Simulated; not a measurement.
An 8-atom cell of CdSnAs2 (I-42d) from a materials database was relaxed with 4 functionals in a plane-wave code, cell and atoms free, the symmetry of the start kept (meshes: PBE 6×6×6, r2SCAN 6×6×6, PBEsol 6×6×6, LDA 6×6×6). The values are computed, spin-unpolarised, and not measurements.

The r2SCAN result:
```
CELL_PARAMETERS angstrom
-3.07171 3.07171 6.01504
3.07171 -3.07171 6.01504
3.07171 3.07171 -6.01504
ATOMIC_POSITIONS crystal
Cd 0.00000 0.00000 0.00000
Cd 0.75000 0.25000 0.50000
Sn 0.25000 0.75000 0.50000
Sn 0.50000 0.50000 0.00000
As 0.62047 0.62500 0.49547
As 0.37500 0.87047 0.99547
As 0.12953 0.12500 0.50453
As 0.87500 0.37953 0.00453
```

The symmetry is I-42d (No. 122, tetragonal); a = 6.143 Å, c = 12.030 Å in the conventional setting, 28.38 Å³ an atom. Around Cd lie 4 As at 2.66 Å; around Sn lie 4 As at 2.63 Å; around As lie 2 Sn at 2.63 Å and 2 Cd at 2.66 Å.

Q: Order the functionals by the relaxed volume, smallest first.
A. LDA
B. r2SCAN
C. PBEsol
D. PBE

A: A (27.09 Å³/atom), C (27.95 Å³/atom), B (28.38 Å³/atom), D (29.41 Å³/atom).

Q: What lattice does PBEsol give?

A: a = 6.102 Å, c = 12.010 Å; the volume differs by -1.5 % from r2SCAN's. Cd has 4 As at 2.63 Å; Sn has 4 As at 2.62 Å; As has 2 Sn at 2.62 Å and 2 Cd at 2.63 Å.

Q: How does the cell change with LDA?

A: a = 6.036 Å, c = 11.897 Å; the volume differs by -4.5 % from r2SCAN's. Cd has 4 As at 2.60 Å; Sn has 4 As at 2.60 Å; As has 2 Cd at 2.60 Å and 2 Sn at 2.60 Å.

Q: Held at the r2SCAN cell, what mean stress do LDA and PBE find, and does its sign point to their own minimum?

A: Yes. LDA -2.39 GPa, and its relaxed volume is -4.5 % from r2SCAN's; PBE +1.90 GPa, and its relaxed volume is +3.6 % from r2SCAN's. Compression counts positive, so a positive stress asks for a larger cell.

Wall-clock times with 8 atoms in the input: LDA single point, 23 s; PBE band structure, 48 s; PBEsol relaxation, 70 s; PBE relaxation, 77 s; LDA relaxation, 1.7 min; r2SCAN relaxation, 2.9 min. They ran on 2 threads of AMD EPYC 7R13 (Zen 3). Launch command: `dft run input.yaml --threads 2 --pin off --max-ram 29491MiB --backend cpu --events-out ev --progress --plain --runs-dir out`. Each time covers all that its run computed. The hosts were shared with other jobs. The program was a development build.
